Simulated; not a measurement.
Runs of the program on CaCl2 (Hydrophilite). The structure is orthorhombic, space group Pnnm (No. 58). The conventional cell has a = 6.240 Å, b = 6.430 Å, c = 4.200 Å, α = 90.00°, β = 90.00°, γ = 90.00°. Around Ca (site symmetry 2/m) lie 6 Cl at 2.70 to 2.77 Å. Around Cl (site symmetry m) lie 3 Ca at 2.70 to 2.77 Å.

```csv
task,level,cell,cutoff (eV),points for each segment of the path,gap on the mesh (eV),pressure (GPa),relaxed volume (Å³/atom),largest force (eV/Å)
relaxation of cell and atoms,PBEsol,relaxed,420,-,(a),0.0,27.35,-
band structure,r2SCAN,as given,500,14,5.97,0.0,-,0.17
relaxation of cell and atoms,LDA,relaxed,420,-,5.17,0.0,25.60,-
band structure,PBEsol,as given,420,14,(b),-0.9,-,0.20
band structure,LDA,as given,420,14,5.11,-2.7,-,0.22
```

Alike in all rows: potentials or basis built-in PAW; no spin polarisation; k mesh 5 × 4 × 6; smearing fermi-dirac 0.05 eV.

Task: Fill in the values left out.

Result: (a) 5.36; (b) 5.29.

Caveats: the PAW data sets come from PBE, with cores solved anew for the run's functional, which leaves a small shift of forces and pressure; odd divisions of the mesh miss points on the zone boundary, where band edges often lie, so the gap on the mesh can be too wide (some runs); the plane-wave basis is chosen anew once the cell has moved, so the energies of steps on either side of that aren't comparable (some runs).

A k mesh can miss the band edges.

Runs at the PBE level aren't shown here.

Wall-clock times with 6 atoms in the input: PBEsol band structure, 47 s; LDA band structure, 69 s; PBEsol cell relaxation, 1.8 min; r2SCAN band structure, 2.3 min; LDA cell relaxation, 2.6 min. They ran on 2 threads of Intel Xeon at 2.5 GHz (Skylake/Cascade Lake). This isn't a like-for-like benchmark. The hosts were shared, and the program was a development build.
